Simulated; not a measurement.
## MgSi: the effect of functional

MgSi:

```
CELL_PARAMETERS angstrom
1.50251 -5.42602 0.00000
1.50251 5.42602 0.00000
0.00000 0.00000 4.34018
ATOMIC_POSITIONS crystal
Si 0.57064 0.42936 0.75000
Si 0.42936 0.57064 0.25000
Mg 0.16838 0.83162 0.25000
Mg 0.83162 0.16838 0.75000
```

The cell comes from a database or a generator and needn't be the stable form of this composition.

Alike in all runs:

| Quantity | Value |
| --- | --- |
| Program | unnamed code |
| Task | band structure |
| Potentials or basis | all-electron LAPW, scalar-relativistic |
| Basis error allowed | 0.002 eV/atom |
| k mesh | 9 × 9 × 6 |
| Occupations | fermi-dirac, width 0.05 eV |
| Spin | no spin polarisation |

```csv
functional,cutoff,pressure (GPa),largest force (eV/Å)
PBEsol,134 eV (chosen from the basis error),?,?
LDA,135 eV (chosen from the basis error),-3.0,0.16
r2SCAN,134 eV (chosen from the basis error),-1.1,0.19
```

Problem. What does the run with functional PBEsol give?

Solution. Pressure -1.4 GPa; largest force 0.16 eV/Å.

Wall-clock times with 4 atoms in the input: LDA band structure, 8.7 s; r2SCAN band structure, 9.8 s; PBEsol band structure, 10 s. They ran on 2 threads of Intel Xeon Platinum 8559C (Emerald Rapids). Each time covers all that its run computed. The hosts were shared, so the times are rough. The program was a development build.
